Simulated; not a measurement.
Band gaps in eV at fixed geometries, by all-electron LAPW (scalar-relativistic unless marked SOC). Gaps are the smallest found on the k mesh and a high-symmetry path, without spin polarisation; semilocal functionals give too small gaps, and those under 0.4 eV may close off the mesh.

Columns without SOC leave out spin–orbit coupling, which matters for heavy atoms.

Geometries are held fixed; prototypes and MP cells needn't be known phases:

CsH: Fm-3m, a = 6.38 Å, b = 6.38 Å, c = 6.38 Å, α = 90.00°, β = 90.00°, γ = 90.00°; Cs 4a (0.000 0.000 0.000), H 4b (0.500 0.000 0.000); MP-relaxed cell mp-1057286; 7×7×7 mesh, smearing 0.02 eV
KBr: Fm-3m, a = 6.58 Å, b = 6.58 Å, c = 6.58 Å, α = 90.00°, β = 90.00°, γ = 90.00°; K 4a (0.000 0.000 0.000), Br 4b (0.500 0.000 0.000); COD 1010046, reported, may be off; 6×6×6 mesh, smearing 0.01 eV
NaI: Fm-3m, a = 6.47 Å, b = 6.47 Å, c = 6.47 Å, α = 90.00°, β = 90.00°, γ = 90.00°; Na 4a (0.000 0.000 0.000), I 4b (0.500 0.000 0.000); COD 9008681, reported; 7×7×7 mesh, smearing 0.01 eV
KI: Fm-3m, a = 7.05 Å, b = 7.05 Å, c = 7.05 Å, α = 90.00°, β = 90.00°, γ = 90.00°; K 4a (0.000 0.000 0.000), I 4b (0.500 0.000 0.000); COD 9009735, reported; 8×8×8 mesh, smearing 0.01 eV
AgCl: Fm-3m, a = 5.61 Å, b = 5.61 Å, c = 5.61 Å, α = 90.00°, β = 90.00°, γ = 90.00°; Ag 4a (0.000 0.000 0.000), Cl 4b (0.500 0.000 0.000); rocksalt type, relaxed by us; 12×12×12 mesh, smearing 0.08 eV

```tsv
compound	PBE	LDA	PBEsol	r²SCAN	PBE + SOC
CsH (Fm-3m)	2.33	1.96	2.15	?	2.33
KBr (Fm-3m)	?	4.05	4.30	?	4.29
NaI (Fm-3m)	3.64	3.33	3.51	4.43	3.31
KI (Fm-3m)	3.98	3.62	3.83	4.63	3.66
AgCl (Fm-3m)	0.92	0.62	0.75	?	0.88
```

Task: Give the missing entry: row "CsH (Fm-3m)", column "r²SCAN".

Result: 2.68.

Task: Give the missing entry: row "KBr (Fm-3m)", column "r²SCAN".

Result: 5.10.

Task: Give the missing entry: row "AgCl (Fm-3m)", column "r²SCAN".

Result: 1.48.

Task: What belongs in the row "KBr (Fm-3m)", column "PBE"?

Result: 4.45.

Timing: 25 timed runs behind this (inputs of 2 atoms) needed 1.9 s to 2.3 min of wall time each (median 7.3 s), on one thread of Arm Neoverse V1 or Arm Neoverse V2 (where recorded). Launch command of the longest: `dft run input.yaml --threads 1 --pin off --max-ram 2048MiB --backend cpu --events-out ev --progress --plain --runs-dir out`. Some hosts were shared with other jobs. The program was a development build.
